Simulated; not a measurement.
## Energy, volume and coordination in BeAu

Theory: DFT PBE, scalar-relativistic, plane waves, PAW. All cells share a 420 eV cutoff and Γ-centred k meshes spaced at most about 0.3 Å⁻¹ (about 0.25 or finer for metals, 2π included). No spin polarisation.

These are static total energies at zero pressure. Rows are sorted by volume; energies count from the lowest form computed. Coordination counts all near atoms (those within 1.25 times the shortest distance at each site; a plus sign parts nearer from farther groups).

```tsv
row	form	source	atoms	coordination	V (Å³/atom)	gap on mesh (eV)	ΔE (meV/atom)
1	FeSi (B20) type, P2_13	Materials Project, matches COD	8	Be 7+6, Au 7+6	13.1	0	0
2	tungsten carbide type, P-6m2	invented	2	Be 6+2, Au 6+2	14.2	0	101
3	rock salt type, Fm-3m	invented	2	Be 6, Au 6	14.3	0	244
4	P4_2/mmc	invented	4	Be 4+4, Au 4+4	15.1	0	418
5	P6/mmm	invented	2	Be 2+6, Au 2+6	15.6	0	?
6	zinc blende type, F-43m	invented	2	Be 4, Au 4	17.7	0	443
```

The cell of row 5:

```cif
data_structure
_symmetry_space_group_name_H-M 'P6/mmm'
_symmetry_Int_Tables_number 191
_cell_length_a 2.7685
_cell_length_b 2.7685
_cell_length_c 4.6918
_cell_angle_alpha 90.000
_cell_angle_beta 90.000
_cell_angle_gamma 120.000
_cell_volume 31.14
loop_
_atom_site_label
_atom_site_type_symbol
_atom_site_symmetry_multiplicity
_atom_site_Wyckoff_symbol
_atom_site_fract_x
_atom_site_fract_y
_atom_site_fract_z
_atom_site_occupancy
Be1 Be 1 a 0.00000 0.00000 0.00000 1
Au1 Au 1 b 0.00000 0.00000 0.50000 1
```

Question: Estimate the missing energy, and say where the row ranks.

Answer: 0.66 eV/atom, which puts it above row 6, the highest in the table. Counting all near atoms, row 5 has Be 2+6, Au 2+6 and the lowest form (row 1) has Be 7+6, Au 7+6.

The lowest form is a structure that the Crystallography Open Database (COD) lists.

Spin–orbit coupling, which can matter for Au, is left out. Cells relaxed within their symmetry can be saddle points. Some structure types and database cells were kept out of the candidates from the start, so a known form may be missing.
